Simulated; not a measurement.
**Al3GaN4: convergence and cost**

The task here is to estimate one member of a computed series from the others.

Computed with an electronic-structure code (DFT PBE, scalar-relativistic, plane waves, PAW, unless a step's input says otherwise).

1 further run of the same task is left out (set aside as unsound or not needed).

### Starting point

It takes space group Pm (No. 6, monoclinic). Conventional cell: a = 5.038 Å, b = 3.125 Å, c = 5.411 Å, α = 90.00°, β = 90.04°, γ = 90.00°. Around Al (site symmetry m) lie 4 N at 1.87 to 1.90 Å. Al (site symmetry m) has 4 N at 1.89 to 1.90 Å as nearest neighbours. Around Ga (site symmetry m) lie 4 N at 1.93 to 1.96 Å. N (site symmetry m) is surrounded by 3 Al at 1.89 Å and 1 Ga at 1.96 Å. N (site symmetry m) is surrounded by 4 Al at 1.90 Å. N (site symmetry m) has 2 Al at 1.87 to 1.89 Å and 2 Ga at 1.93 Å as nearest neighbours. N (site symmetry m) is surrounded by 3 Al at 1.89 to 1.90 Å and 1 Ga at 1.95 Å.

Structure file:

```
Al Ga N
1.0
     5.03769    0.00000    0.00000
     0.00000    3.12544    0.00000
    -0.00336    0.00000    5.41117
Al Ga N
3 1 4
Direct
  0.50010 0.50000 0.16728
  0.00076 0.50000 0.83496
  0.00089 0.00000 0.33158
  0.49971 0.00000 0.66616
  0.11014 0.00000 0.66630
  0.12259 0.50000 0.16717
  0.62590 0.50000 0.84128
  0.62351 0.00000 0.32526
```

The structure comes from the Materials Project (structure only); it is used as listed.

### The base input

input.yaml

```yaml
crystal:
  lattice:
    - [5.0376935905, 0.0, 0.0]
    - [0.0, 3.12543778, 0.0]
    - [-0.0033559659, 0.0, 5.4111720837]
  atoms:
    - { symbol: Al, position: [0.50009873, 0.5, 0.16728039] }
    - { symbol: Al, position: [0.00076357, 0.5, 0.83496431] }
    - { symbol: Al, position: [0.00088655, 0.0, 0.3315828] }
    - { symbol: Ga, position: [0.49971489, 0.0, 0.66616374] }
    - { symbol: "N", position: [0.11013543, 0.0, 0.66629554] }
    - { symbol: "N", position: [0.12258652, 0.5, 0.16717386] }
    - { symbol: "N", position: [0.62590355, 0.5, 0.84127752] }
    - { symbol: "N", position: [0.62350976, 0.0, 0.32526284] }
basis:
  ecutwfc: 420
kpoints:
  mp_grid: { grid: [6, 8, 4] }
hamiltonian:
  xc: pbe
scf:
  occupations: { method: gaussian, width: 0.02 }
output:
  forces: true
  stress: true
  eigenvalues: true
  populations: true
```

Its results, from an earlier run: -867.5758 eV/atom at zero smearing, pressure 5.01 GPa, largest force 0.029 eV/Å, gap on the mesh 3.58 eV, in 7 SCF cycles and 31 s.

Set-up of the first run:

input.yaml

```yaml
crystal:
  lattice:
    - [5.0376935905, 0.0, 0.0]
    - [0.0, 3.12543778, 0.0]
    - [-0.0033559659, 0.0, 5.4111720837]
  atoms:
    - { symbol: Al, position: [0.50009873, 0.5, 0.16728039] }
    - { symbol: Al, position: [0.00076357, 0.5, 0.83496431] }
    - { symbol: Al, position: [0.00088655, 0.0, 0.3315828] }
    - { symbol: Ga, position: [0.49971489, 0.0, 0.66616374] }
    - { symbol: "N", position: [0.11013543, 0.0, 0.66629554] }
    - { symbol: "N", position: [0.12258652, 0.5, 0.16717386] }
    - { symbol: "N", position: [0.62590355, 0.5, 0.84127752] }
    - { symbol: "N", position: [0.62350976, 0.0, 0.32526284] }
basis:
  ecutwfc: 150
kpoints:
  mp_grid: { grid: [6, 8, 4] }
hamiltonian:
  xc: pbe
scf:
  occupations: { method: gaussian, width: 0.02 }
output:
  forces: true
  stress: true
  eigenvalues: true
```

The run is started by

```bash
dft run input.yaml --threads 2 --pin off --max-ram 5120MiB --backend cpu --events-out ev --progress --plain --runs-dir out
```

Among the steps run: Plane-wave cutoff set to 150 eV; Plane-wave cutoff set to 200 eV; Plane-wave cutoff: 250 eV; Plane-wave cutoff set to 300 eV; Plane-wave cutoff set to 350 eV; Plane-wave cutoff set to 380 eV; Plane-wave cutoff set to 460 eV; Plane-wave cutoff: 520 eV; Plane-wave cutoff: 600 eV; Plane-wave cutoff: 700 eV; Plane-wave cutoff set to 850 eV.

One table of the session follows, with a row left open; its other results are not shown here.

It belongs to the step «What the plane-wave cutoff changes». 

| cutoff (eV) | ΔE (meV/atom) | pressure (GPa) | largest change of a force component (eV/Å) | gap on the mesh (eV) |
| --- | --- | --- | --- | --- |
| 150 | 9741 | 19.03 | 0.577 | 1.334 |
| 200 | 2871 | 16.73 | 0.123 | 2.947 |
| 250 | 703 | 10.56 | 0.296 | 3.355 |
| 300 | 151 | 5.13 | 0.027 | 3.552 |
| 350 | 35.0 | 4.71 | 0.006 | 3.568 |
| 380 | 13.4 | 4.92 | 0.002 | 3.571 |
| 420 | 3.09 | 5.01 | 0.001 | 3.576 |
| 460 | 0.76 | 5.01 | 0.000 | 3.577 |
| 520 | 0.40 | 5.01 | 0.000 | 3.578 |
| 600 | 0.21 | 5.00 | 0.000 | 3.578 |
| 700 | ? | ? | ? | ? |
| 850 | 0.00 | 4.99 | 0.000 | 3.578 |

Q: Estimate the row for cutoff (eV) = 700 from the others.

Worked estimate for «ΔE (meV/atom)». A straight line through the neighbours (600, 0.21) and (850, 0.00) gives 0.21 + (0.00 − 0.21) × (700 − 600) / (850 − 600) = 0.13; a parabola fitted to 3 rows on both sides gives 0.06.

The run gave: ΔE (meV/atom): 0.10; pressure (GPa): 4.99; largest change of a force component (eV/Å): 0.000; gap on the mesh (eV): 3.578. In «ΔE (meV/atom)» the line misses by +0.03 and the parabola by -0.04.

Caveats from the session: Warnings in the runs' records: cutoff below recommended.

Time and hardware: 12 of the runs behind this (PBE single point; inputs of 8 atoms) took 14 to 97 s of wall time each (median 29 s), on 2 threads of Intel Xeon at 2.5 GHz (Skylake/Cascade Lake). The hosts were shared, so the times are rough. The program was a development build.
